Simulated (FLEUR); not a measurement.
# CaF2 (Fluorite) (Fm-3m) in FLEUR: notebook

One crystal, CaF2 (Fluorite), is run at these levels: SCAN; tasks: band structure, equation of state.

All numbers are computed with FLEUR MaX-R8.1 (later development tree); they aren't measurements. Logs are shortened: lines on timing, memory, paths and dates and some standing lists are left out, and cuts for length are marked.

### 1 Starting point

Symmetry: Fm-3m, No. 225, cubic system. The conventional cell has a = 5.462 Å, b = 5.462 Å, c = 5.462 Å, α = 90.00°, β = 90.00°, γ = 90.00°. Ca (site symmetry m-3m) has 8 F at 2.37 Å as nearest neighbours. F (site symmetry -43m) is surrounded by 4 Ca at 2.37 Å.

### 2 Band structure, SCAN

Contents of inp.xml:

```xml
<?xml version="1.0" encoding="UTF-8" standalone="no"?>
<fleurInput fleurInputVersion="0.39">
   <comment>
      CaF2                                                                                                
   </comment>
   <calculationSetup>
      <cutoffs Kmax="4.17" Gmax="12.9" GmaxXC="12.9" numbands="0"/>
      <scfLoop itmax="60" minDistance="0.00001" maxIterBroyd="15" imix="Anderson" alpha="0.05" precondParam="0.0" spinf="2.0" sdNocoIR="T"/>
      <coreElectrons ctail="F" frcor="F" kcrel="0" coretail_lmax="0"/>
      <xcFunctional name="LibXC" relativisticCorrections="F">
         <LibXCName exchange="mgga_x_scan" correlation="mgga_c_scan"/>
         <AuxGGA exchange="117" correlation="130"/>
      </xcFunctional>
      <magnetism jspins="1"/>
      <soc l_soc="F" theta="0.0" phi="0.0" spav="F"/>
      <expertModes spex="0" secvar="F"/>
      <geometryOptimization l_f="F" forcealpha="1.0" forcemix="BFGS" epsdisp="0.00001" epsforce="0.00001"/>
      <ldaU l_linMix="F" mixParam="0.05" spinf="1.0"/>
   </calculationSetup>
   <cell>
      <bzIntegration valenceElectrons="24.0" mode="hist" fermiSmearingEnergy="0.00183747">
         <kPointListSelection listName="default-1"/>
         <!-- k-points included here -->
         <xi:include xmlns:xi="http://www.w3.org/2001/XInclude" href="kpts.xml"> </xi:include>
[... 33 lines left out ...]
            <stateOccupation state="(2p3/2)" spinUp="1.666667" spinDown="1.666667"/>
         </electronConfig>
         <energyParameters s="2" p="2" d="3" f="4"/>
         <lo type="SCLO" l="0" n="2" eDeriv="2"/>
         <lo type="SCLO" l="1" n="2" eDeriv="2"/>
         <lo type="SCLO" l="2" n="3" eDeriv="2"/>
      </species>
   </atomSpecies>
   <atomGroups>
      <atomGroup species="Calcium (Ca)">
         <relPos label="                   1">.0000000000 .0000000000 .0000000000</relPos>
         <force calculate="T" relaxXYZ="TTT"/>
      </atomGroup>
      <atomGroup species="Fluorine (F)">
         <relPos label="                   2">-1.000/4.000 -1.000/4.000 -1.000/4.000</relPos>
         <relPos label="                   3">1.000/4.000 1.000/4.000 1.000/4.000</relPos>
         <force calculate="T" relaxXYZ="TTT"/>
      </atomGroup>
   </atomGroups>
   <output dos="F" band="F" slice="F">
      <checks vchk="F" cdinf="F"/>
      <bandDOS minEnergy="-.5*Htr" maxEnergy="0.5*Htr" sigma="0.015" storeEVData="T"/>
      <vacuumDOS vacdos="F" integ="F" star="F" nstars="0" locx1="0.0" locy1="0.0" locx2="0.0" locy2="0.0" nstm="0" tworkf="0.0"/>
      <unfoldingBand unfoldBand="F" supercellX="1" supercellY="1" supercellZ="1"/>
      <plotting iplot="0" polar="F">
         <plot TwoD="T" vec1="  1.0  0.0  0.0" vec2="  0.0  1.0  0.0" vec3="  0.0  0.0  1.0" zero="  0.0  0.0  0.0" file="plot"/>
      </plotting>
      <chargeDensitySlicing numkpt="0" minEigenval="0.0" maxEigenval="0.0" nnne="0" pallst="F"/>
      <specialOutput eonly="F"/>
      <moessbauerParams electricFieldGradient="T" isomerShift="T" coreHyperfine="T" valenceHyperfine="T"/>
      <magneticCircularDichroism mcd="F" energyLo="-10.0" energyUp="0.0"/>
   </output>
  <!-- We include the file relax.xml here to enable relaxations (see documentation) -->
  <xi:include xmlns:xi="http://www.w3.org/2001/XInclude" href="relax.xml"> <xi:fallback/> </xi:include>
</fleurInput>
```

Contents of crystal.txt:

```
CaF2
&input cartesian=F /
0.0000000000  2.7310000000  2.7310000000
2.7310000000  0.0000000000  2.7310000000
2.7310000000  2.7310000000  0.0000000000
1.8897261246
1.0 1.0 1.0

3
20 0.0000000000  0.0000000000  0.0000000000
9 0.7500000000  0.7500000000  0.7500000000
9 0.2500000000  0.2500000000  0.2500000000

&kpt div1=8 div2=8 div3=8 gamma=T /
```

Contents of inp.xml (bands):

```
<?xml version="1.0" encoding="UTF-8" standalone="no"?>
<fleurInput fleurInputVersion="0.39">
   <comment>
      CaF2                                                                                                
   </comment>
   <calculationSetup>
      <cutoffs Kmax="4.17" Gmax="12.9" GmaxXC="12.9" numbands="0"/>
      <scfLoop itmax="60" minDistance="0.00001" maxIterBroyd="15" imix="Anderson" alpha="0.05" precondParam="0.0" spinf="2.0" sdNocoIR="T"/>
      <coreElectrons ctail="F" frcor="F" kcrel="0" coretail_lmax="0"/>
      <xcFunctional name="LibXC" relativisticCorrections="F">
         <LibXCName exchange="mgga_x_scan" correlation="mgga_c_scan"/>
         <AuxGGA exchange="117" correlation="130"/>
      </xcFunctional>
      <magnetism jspins="1"/>
      <soc l_soc="F" theta="0.0" phi="0.0" spav="F"/>
      <expertModes spex="0" secvar="F"/>
      <geometryOptimization l_f="F" forcealpha="1.0" forcemix="BFGS" epsdisp="0.00001" epsforce="0.00001"/>
      <ldaU l_linMix="F" mixParam="0.05" spinf="1.0"/>
   </calculationSetup>
   <cell>
      <bzIntegration valenceElectrons="24.0" mode="hist" fermiSmearingEnergy="0.00183747">
         <kPointListSelection listName="path-1"/>
         <!-- k-points included here -->
[... 34 lines left out ...]
            <stateOccupation state="(2p3/2)" spinUp="1.666667" spinDown="1.666667"/>
         </electronConfig>
         <energyParameters s="2" p="2" d="3" f="4"/>
         <lo type="SCLO" l="0" n="2" eDeriv="2"/>
         <lo type="SCLO" l="1" n="2" eDeriv="2"/>
         <lo type="SCLO" l="2" n="3" eDeriv="2"/>
      </species>
   </atomSpecies>
   <atomGroups>
      <atomGroup species="Calcium (Ca)">
         <relPos label="                   1">.0000000000 .0000000000 .0000000000</relPos>
         <force calculate="T" relaxXYZ="TTT"/>
      </atomGroup>
      <atomGroup species="Fluorine (F)">
         <relPos label="                   2">-1.000/4.000 -1.000/4.000 -1.000/4.000</relPos>
         <relPos label="                   3">1.000/4.000 1.000/4.000 1.000/4.000</relPos>
         <force calculate="T" relaxXYZ="TTT"/>
      </atomGroup>
   </atomGroups>
   <output dos="F" band="T" slice="F">
      <checks vchk="F" cdinf="F"/>
      <bandDOS minEnergy="-.5*Htr" maxEnergy="0.5*Htr" sigma="0.015" storeEVData="T"/>
      <vacuumDOS vacdos="F" integ="F" star="F" nstars="0" locx1="0.0" locy1="0.0" locx2="0.0" locy2="0.0" nstm="0" tworkf="0.0"/>
      <unfoldingBand unfoldBand="F" supercellX="1" supercellY="1" supercellZ="1"/>
      <plotting iplot="0" polar="F">
         <plot TwoD="T" vec1="  1.0  0.0  0.0" vec2="  0.0  1.0  0.0" vec3="  0.0  0.0  1.0" zero="  0.0  0.0  0.0" file="plot"/>
      </plotting>
      <chargeDensitySlicing numkpt="0" minEigenval="0.0" maxEigenval="0.0" nnne="0" pallst="F"/>
      <specialOutput eonly="F"/>
      <moessbauerParams electricFieldGradient="T" isomerShift="T" coreHyperfine="T" valenceHyperfine="T"/>
      <magneticCircularDichroism mcd="F" energyLo="-10.0" energyUp="0.0"/>
   </output>
  <!-- We include the file relax.xml here to enable relaxations (see documentation) -->
  <xi:include xmlns:xi="http://www.w3.org/2001/XInclude" href="relax.xml"> <xi:fallback/> </xi:include>
</fleurInput>
```

Potentials or basis: all-electron, FLAPW.

Launch:

```sh
$ inpgen -f crystal.txt -profile fastHighL
$ # inp.xml edited to the form shown
$ fleur_MPI
$ fleur_MPI   # second run, on inp.xml (bands)
```

Standard output:

```text
Welcome to FLEUR        (www.flapw.de)
      MaX-Release 8.1          (www.max-centre.eu)
 func_ids         267         263         267         263
 MetaGGA potential functional detected - V_tau will be computed
 Auxiliary Potential for radial basis: exchange=         117  correlation=         130
The functional 'SCAN exchange of Sun, Ruzsinszky, and Perdew' is an exchange functional, it belongs to the 'MGGA' family and is defined in the reference(s):
[1] J. Sun, A. Ruzsinszky, and J. P. Perdew.,  Phys. Rev. Lett. 115, 036402 (2015)
The functional 'SCAN correlation of Sun, Ruzsinszky, and Perdew' is a correlation functional, it belongs to the 'MGGA' family and is defined in the reference(s):
[1] J. Sun, A. Ruzsinszky, and J. P. Perdew.,  Phys. Rev. Lett. 115, 036402 (2015)
 Using same functional for VXC and EXC

 ========== k-point set info ==========
 Selected k-point list: default-1
 k-point list type: mesh
 8 x 8 x 8
 Number of k points: 29

 ------------Calculation Setup---------------------------
 Number of MPI-tasks      :            1
 Number of PE/node        :            1
 Number of OMP-threads    :            1
 Most efficient MPI parallelization for:
           1          29
 Additional eigenvalue parallelization possible
 Number of basis functions:          451
 Approximate size of matrices (H+S) per k-point:         0.003 GB
 --------------------------------------------------------
The functional 'Hammer, Hansen, and Norskov' is an exchange functional, it belongs to the 'GGA' family and is defined in the reference(s):
[1] B. Hammer, L. B. Hansen, and J. K. Nørskov.,  Phys. Rev. B 59, 7413 (1999)
The functional 'Perdew, Burke & Ernzerhof' is a correlation functional, it belongs to the 'GGA' family and is defined in the reference(s):
[1] J. P. Perdew, K. Burke, and M. Ernzerhof.,  Phys. Rev. Lett. 77, 3865 (1996)
[2] J. P. Perdew, K. Burke, and M. Ernzerhof.,  Phys. Rev. Lett. 78, 1396 (1997)
 Using same functional for VXC and EXC
 Using auxiliary GGA potential for the first iteration of MetaGGA calculation.
 Reset of history
 Reset of history
 Iteration:     1   Distance:      21.43378130 me/bohr^3
The functional 'Hammer, Hansen, and Norskov' is an exchange functional, it belongs to the 'GGA' family and is defined in the reference(s):
[1] B. Hammer, L. B. Hansen, and J. K. Nørskov.,  Phys. Rev. B 59, 7413 (1999)
The functional 'Perdew, Burke & Ernzerhof' is a correlation functional, it belongs to the 'GGA' family and is defined in the reference(s):
[1] J. P. Perdew, K. Burke, and M. Ernzerhof.,  Phys. Rev. Lett. 77, 3865 (1996)
[2] J. P. Perdew, K. Burke, and M. Ernzerhof.,  Phys. Rev. Lett. 78, 1396 (1997)
 Using same functional for VXC and EXC
 Iteration:     2   Distance:      19.42819434 me/bohr^3
The functional 'Hammer, Hansen, and Norskov' is an exchange functional, it belongs to the 'GGA' family and is defined in the reference(s):
[1] B. Hammer, L. B. Hansen, and J. K. Nørskov.,  Phys. Rev. B 59, 7413 (1999)
The functional 'Perdew, Burke & Ernzerhof' is a correlation functional, it belongs to the 'GGA' family and is defined in the reference(s):
[1] J. P. Perdew, K. Burke, and M. Ernzerhof.,  Phys. Rev. Lett. 77, 3865 (1996)
[2] J. P. Perdew, K. Burke, and M. Ernzerhof.,  Phys. Rev. Lett. 78, 1396 (1997)
 Using same functional for VXC and EXC
 Iteration:     3   Distance:      17.25574104 me/bohr^3
The functional 'Hammer, Hansen, and Norskov' is an exchange functional, it belongs to the 'GGA' family and is defined in the reference(s):
[1] B. Hammer, L. B. Hansen, and J. K. Nørskov.,  Phys. Rev. B 59, 7413 (1999)
The functional 'Perdew, Burke & Ernzerhof' is a correlation functional, it belongs to the 'GGA' family and is defined in the reference(s):
[1] J. P. Perdew, K. Burke, and M. Ernzerhof.,  Phys. Rev. Lett. 77, 3865 (1996)
[2] J. P. Perdew, K. Burke, and M. Ernzerhof.,  Phys. Rev. Lett. 78, 1396 (1997)
 Using same functional for VXC and EXC
 Iteration:     4   Distance:       8.08818955 me/bohr^3
The functional 'Hammer, Hansen, and Norskov' is an exchange functional, it belongs to the 'GGA' family and is defined in the reference(s):
[1] B. Hammer, L. B. Hansen, and J. K. Nørskov.,  Phys. Rev. B 59, 7413 (1999)
The functional 'Perdew, Burke & Ernzerhof' is a correlation functional, it belongs to the 'GGA' family and is defined in the reference(s):
[1] J. P. Perdew, K. Burke, and M. Ernzerhof.,  Phys. Rev. Lett. 77, 3865 (1996)
[2] J. P. Perdew, K. Burke, and M. Ernzerhof.,  Phys. Rev. Lett. 78, 1396 (1997)
 Using same functional for VXC and EXC
 Iteration:     5   Distance:       7.31406883 me/bohr^3
The functional 'Hammer, Hansen, and Norskov' is an exchange functional, it belongs to the 'GGA' family and is defined in the reference(s):
[1] B. Hammer, L. B. Hansen, and J. K. Nørskov.,  Phys. Rev. B 59, 7413 (1999)
The functional 'Perdew, Burke & Ernzerhof' is a correlation functional, it belongs to the 'GGA' family and is defined in the reference(s):
[1] J. P. Perdew, K. Burke, and M. Ernzerhof.,  Phys. Rev. Lett. 77, 3865 (1996)
[2] J. P. Perdew, K. Burke, and M. Ernzerhof.,  Phys. Rev. Lett. 78, 1396 (1997)
 Using same functional for VXC and EXC
 Iteration:     6   Distance:       1.16213421 me/bohr^3
The functional 'Hammer, Hansen, and Norskov' is an exchange functional, it belongs to the 'GGA' family and is defined in the reference(s):
[1] B. Hammer, L. B. Hansen, and J. K. Nørskov.,  Phys. Rev. B 59, 7413 (1999)
The functional 'Perdew, Burke & Ernzerhof' is a correlation functional, it belongs to the 'GGA' family and is defined in the reference(s):
[1] J. P. Perdew, K. Burke, and M. Ernzerhof.,  Phys. Rev. Lett. 77, 3865 (1996)
[2] J. P. Perdew, K. Burke, and M. Ernzerhof.,  Phys. Rev. Lett. 78, 1396 (1997)
 Using same functional for VXC and EXC
[... 61 lines left out ...]
[2] J. P. Perdew, K. Burke, and M. Ernzerhof.,  Phys. Rev. Lett. 78, 1396 (1997)
 Using same functional for VXC and EXC
 Iteration:    16   Distance:       0.00148509 me/bohr^3
The functional 'Hammer, Hansen, and Norskov' is an exchange functional, it belongs to the 'GGA' family and is defined in the reference(s):
[1] B. Hammer, L. B. Hansen, and J. K. Nørskov.,  Phys. Rev. B 59, 7413 (1999)
The functional 'Perdew, Burke & Ernzerhof' is a correlation functional, it belongs to the 'GGA' family and is defined in the reference(s):
[1] J. P. Perdew, K. Burke, and M. Ernzerhof.,  Phys. Rev. Lett. 77, 3865 (1996)
[2] J. P. Perdew, K. Burke, and M. Ernzerhof.,  Phys. Rev. Lett. 78, 1396 (1997)
 Using same functional for VXC and EXC
 Iteration:    17   Distance:       0.00129717 me/bohr^3
The functional 'Hammer, Hansen, and Norskov' is an exchange functional, it belongs to the 'GGA' family and is defined in the reference(s):
[1] B. Hammer, L. B. Hansen, and J. K. Nørskov.,  Phys. Rev. B 59, 7413 (1999)
The functional 'Perdew, Burke & Ernzerhof' is a correlation functional, it belongs to the 'GGA' family and is defined in the reference(s):
[1] J. P. Perdew, K. Burke, and M. Ernzerhof.,  Phys. Rev. Lett. 77, 3865 (1996)
[2] J. P. Perdew, K. Burke, and M. Ernzerhof.,  Phys. Rev. Lett. 78, 1396 (1997)
 Using same functional for VXC and EXC
 Iteration:    18   Distance:       0.00017199 me/bohr^3
The functional 'Hammer, Hansen, and Norskov' is an exchange functional, it belongs to the 'GGA' family and is defined in the reference(s):
[1] B. Hammer, L. B. Hansen, and J. K. Nørskov.,  Phys. Rev. B 59, 7413 (1999)
The functional 'Perdew, Burke & Ernzerhof' is a correlation functional, it belongs to the 'GGA' family and is defined in the reference(s):
[1] J. P. Perdew, K. Burke, and M. Ernzerhof.,  Phys. Rev. Lett. 77, 3865 (1996)
[2] J. P. Perdew, K. Burke, and M. Ernzerhof.,  Phys. Rev. Lett. 78, 1396 (1997)
 Using same functional for VXC and EXC
 Iteration:    19   Distance:       0.00005755 me/bohr^3
The functional 'Hammer, Hansen, and Norskov' is an exchange functional, it belongs to the 'GGA' family and is defined in the reference(s):
[1] B. Hammer, L. B. Hansen, and J. K. Nørskov.,  Phys. Rev. B 59, 7413 (1999)
The functional 'Perdew, Burke & Ernzerhof' is a correlation functional, it belongs to the 'GGA' family and is defined in the reference(s):
[1] J. P. Perdew, K. Burke, and M. Ernzerhof.,  Phys. Rev. Lett. 77, 3865 (1996)
[2] J. P. Perdew, K. Burke, and M. Ernzerhof.,  Phys. Rev. Lett. 78, 1396 (1997)
 Using same functional for VXC and EXC
 Iteration:    20   Distance:       0.00000706 me/bohr^3

 ********************************************************************
 Run finished successfully
 Stop message:
   all done
 ********************************************************************
```

It took 45 s on 1 thread of Arm Neoverse V1, shared host; peak memory 0.07 GiB.

What came out:

```
Free energy                                           : -23969.3766 eV
Band gap on the k mesh                                : 7.88 eV, indirect (least direct gap 8.14 eV)
Band gap along the path                               : 7.88 eV, indirect (least direct gap 8.14 eV)
Valence electrons inside the program's atomic spheres : Ca 8.09; F 6.73 (radii Ca 2.35, F 1.79 bohr)
```

Levels at the corners of the path, in eV from the valence-band top:
```
point  band 9  band 10  band 11  band 12  band 13  band 14  band 15  band 16
    Γ   -2.09    -0.26    -0.26    -0.26     7.88     9.98     9.98    12.15
    X   -1.66    -0.35    -0.35     0.00     8.72    10.44    10.90    11.79
    W   -1.04    -1.04    -0.26    -0.09     9.05    10.54    10.84    10.84
    K   -1.51    -0.63    -0.43    -0.09     8.99    10.61    10.62    11.25
    Γ   -2.09    -0.26    -0.26    -0.26     7.88     9.98     9.98    12.15
    L   -1.27    -1.25    -0.84    -0.84    10.16    10.16    10.65    11.18
    U   -1.51    -0.63    -0.43    -0.09     8.99    10.61    10.62    11.25
    W   -1.04    -1.04    -0.26    -0.09     9.05    10.54    10.84    10.84
    L   -1.27    -1.25    -0.84    -0.84    10.16    10.16    10.65    11.18
    K   -1.51    -0.63    -0.43    -0.09     8.99    10.61    10.62    11.25
    U   -1.51    -0.63    -0.43    -0.09     8.99    10.61    10.62    11.25
    X   -1.66    -0.35    -0.35     0.00     8.72    10.44    10.90    11.79
```

Core levels (eV from the Fermi level):
```csv
atom,levels
1 Ca,"1s1/2 -3938.1, 2s1/2 -402.9, 2p1/2 -325.5, 2p3/2 -321.8"
2 F,1s1/2 -650.4
3 F,1s1/2 -650.4
```

Caveat: the meta-GGA is that of a development version, with a GGA for the radial functions and cores and without core tails.

### 3 Equation of state, SCAN, 12.76 Å³/atom (volume scaled by 0.94)

Changes to inp.xml since step 2:

```diff
@@ -6,3 +6,3 @@
    <calculationSetup>
-      <cutoffs Kmax="4.17" Gmax="12.9" GmaxXC="12.9" numbands="0"/>
+      <cutoffs Kmax="4.32" Gmax="13.4" GmaxXC="13.4" numbands="0"/>
       <scfLoop itmax="60" minDistance="0.00001" maxIterBroyd="15" imix="Anderson" alpha="0.05" precondParam="0.0" spinf="2.0" sdNocoIR="T"/>
@@ -27,3 +27,3 @@
       <xi:include xmlns:xi="http://www.w3.org/2001/XInclude" href="sym.xml"> </xi:include>
-      <bulkLattice scale="1.0">
+      <bulkLattice scale="0.9795861087">
          <bravaisMatrix>
@@ -37,3 +37,3 @@
       <species name="Calcium (Ca)" element="Ca" atomicNumber="20">
-         <mtSphere radius="2.35" gridPoints="777" logIncrement="0.015"/>
+         <mtSphere radius="2.27" gridPoints="777" logIncrement="0.015"/>
          <atomicCutoffs lmax="9" lnonsphr="7"/>
@@ -51,3 +51,3 @@
       <species name="Fluorine (F)" element="F" atomicNumber="9">
-         <mtSphere radius="1.79" gridPoints="593" logIncrement="0.018"/>
+         <mtSphere radius="1.74" gridPoints="593" logIncrement="0.018"/>
          <atomicCutoffs lmax="8" lnonsphr="6"/>
```

Potentials or basis: all-electron, FLAPW.

Launch:

```sh
$ inpgen -f crystal.txt -profile fastHighL
$ # inp.xml edited to the form shown
$ fleur_MPI
```

Run time: 47 s. Hardware: 1 thread of Arm Neoverse V1, shared host; peak memory 0.08 GiB.

Results (log left out):

```yaml
Free_energy: -23969.3658 eV
Band_gap_on_the_k_mesh: 8.31 eV, indirect (least direct gap 8.58 eV)
Valence_electrons_inside_the_program's_atomic_spheres: Ca 8.02; F 6.64 (radii Ca 2.27, F 1.74 bohr)
```

Caveat: the meta-GGA is that of a development version, with a GGA for the radial functions and cores and without core tails.

### 4 Equation of state, SCAN, 13.04 Å³/atom (volume scaled by 0.96)

Changes to inp.xml since step 3:

```diff
@@ -27,3 +27,3 @@
       <xi:include xmlns:xi="http://www.w3.org/2001/XInclude" href="sym.xml"> </xi:include>
-      <bulkLattice scale="0.9795861087">
+      <bulkLattice scale="0.9864848297">
          <bravaisMatrix>
```

Launch:

```sh
$ inpgen -f crystal.txt -profile fastHighL
$ # inp.xml edited to the form shown
$ fleur_MPI
```

Wall time 48 s (1 thread of Arm Neoverse V1, shared host); peak memory 0.08 GiB.

The run converged. Its results:

```yaml
Free_energy: -23969.3803 eV
Band_gap_on_the_k_mesh: 8.20 eV, indirect (least direct gap 8.47 eV)
Valence_electrons_inside_the_program's_atomic_spheres: Ca 8.01; F 6.64 (radii Ca 2.27, F 1.74 bohr)
```

Caveat: the meta-GGA is that of a development version, with a GGA for the radial functions and cores and without core tails.

### 5 Equation of state, SCAN, 13.58 Å³/atom

Changes to inp.xml since step 4:

```diff
@@ -27,3 +27,3 @@
       <xi:include xmlns:xi="http://www.w3.org/2001/XInclude" href="sym.xml"> </xi:include>
-      <bulkLattice scale="0.9864848297">
+      <bulkLattice scale="1.0000000000">
          <bravaisMatrix>
```

Launch:

```sh
$ inpgen -f crystal.txt -profile fastHighL
$ # inp.xml edited to the form shown
$ fleur_MPI
```

Wall time 45 s (1 thread of Arm Neoverse V1, shared host); peak memory 0.08 GiB.

The run converged. Its results:

```
Free energy                                           : -23969.3803 eV
Band gap on the k mesh                                : 8.00 eV, indirect (least direct gap 8.26 eV)
Valence electrons inside the program's atomic spheres : Ca 7.98; F 6.63 (radii Ca 2.27, F 1.74 bohr)
```

Caveat: the meta-GGA is that of a development version, with a GGA for the radial functions and cores and without core tails.

[end of part 1 of 2]
